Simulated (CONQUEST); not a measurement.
# AlAs under changes of volume

One of the cells (22.675 Å³/atom); the others are scaled copies at fixed shape and fractional positions:

```xyz
4
Lattice="4.0028 0.0000 0.0000 0.0000 4.0028 0.0000 0.0000 0.0000 5.6608" Properties=species:S:1:pos:R:3 pbc="T T T"
As    0.0000    2.0014    1.4152
As    2.0014    0.0000    4.2456
Al    0.0000    0.0000    0.0000
Al    2.0014    2.0014    2.8304
```

| Property | Result |
| --- | --- |
| Program | CONQUEST 1.3 |
| Functional | PBEsol |
| Potentials or basis | PseudoDojo NC PBEsol, DZP, grid of 40 × 40 × 60 points |
| k mesh | 7 × 7 × 5 |
| Occupations | fermi-dirac, width 0.05 eV |
| Spin | no spin polarisation |

| volume (Å³/atom) | energy over the lowest point (meV/atom) | pressure (GPa) | gap on the mesh (eV) |
| --- | --- | --- | --- |
| 21.314 | 32.50 | 6.7 | 1.18 |
| 21.768 | 17.03 | 4.4 | 1.22 |
| 22.221 | 6.90 | 2.8 | 1.25 |
| 22.675 | 1.27 | 1.2 | 1.29 |
| 23.128 | 0.00 | -0.3 | 1.32 |
| 23.582 | ? | ? | ? |
| 24.035 | 9.25 | -2.8 | 1.39 |

**Question.** What does the run at 23.582 Å³/atom give?

**Answer.** Energy over the lowest point 2.90 meV/atom; pressure -1.7 GPa; gap on the mesh 1.36 eV.

Worked out: A Birch-Murnaghan fit of order 3 (a polynomial in V^(-2/3)) to the other rows has its minimum at 23.04 Å³/atom with B0 = V·E''(V) = 73 GPa and B' = 3.1. It gives 2.80 meV/atom at 23.582 Å³/atom, against the run's 2.90, and -dE/dV = -1.6 GPa, against -1.7. A straight line through the other rows of the gap, of slope 1.73 eV per unit of ln V, gives 1.36 eV, against the run's 1.36.

Energies are extrapolated to zero smearing.

Caveats: an odd mesh through Γ misses points on the zone boundary, where band edges often lie; the basis of atomic orbitals isn't converged, which shifts pressures, moduli and gaps; the run breaks the cell's symmetry a little (some runs). Spin-orbit coupling on As is left out.

Run times: 7 timed runs behind this (PBEsol equation of state) took 71 to 87 s of wall time each (median 84 s), on one thread of Intel Xeon Platinum 8259CL (Skylake/Cascade Lake). Launch command: `OMP_NUM_THREADS=1 Conquest`. The hosts were shared with other jobs, which can slow a run.
